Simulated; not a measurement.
Take a crystal in which As has been replaced by Sb on all its sites, with the cell rescaled by a rough guess (in some cases also distorted within its space group) and nothing relaxed:

```cif
data_structure
_symmetry_space_group_name_H-M 'P 1'
_symmetry_Int_Tables_number 1
_cell_length_a 7.1434
_cell_length_b 7.1434
_cell_length_c 7.1434
_cell_angle_alpha 31.741
_cell_angle_beta 31.741
_cell_angle_gamma 31.741
_cell_volume 89.60
loop_
_atom_site_label
_atom_site_type_symbol
_atom_site_fract_x
_atom_site_fract_y
_atom_site_fract_z
_atom_site_occupancy
Ag1 Ag 0.50000 0.50000 0.50000 1
Sb1 Sb 0.00000 0.00000 0.00000 1
Se1 Se 0.26000 0.26000 0.26000 1
Se2 Se 0.74000 0.74000 0.74000 1
```

Method: DFT PBEsol, scalar-relativistic, plane waves, PAW.

Plane waves to 420 eV, a k mesh through Γ of 12×12×12 on the computed 4-atom cell and Gaussian smearing (0.10 eV); no spin polarisation.

What pressure does the cell carry?

The pressure is 6.7 GPa (positive in compression), so the cell would expand.

Is it a metal on this mesh?

Yes, a band crosses the Fermi level.

What is its energy against the elements in their standard states?

-0.021 eV/atom at this unrelaxed geometry, with the elements in the same functional.

Spin-orbit coupling is left out, which matters for the bands of heavy elements.

Closed-shell ions balance this formula, so the missing gap can be the error of a semilocal functional.

Run times: 4 timed runs behind this took 1.3 to 38 s of wall time each, on 1 to 4 threads (processor not recorded). Among them: PBEsol single point, 38 s on one thread. The program was a development build.
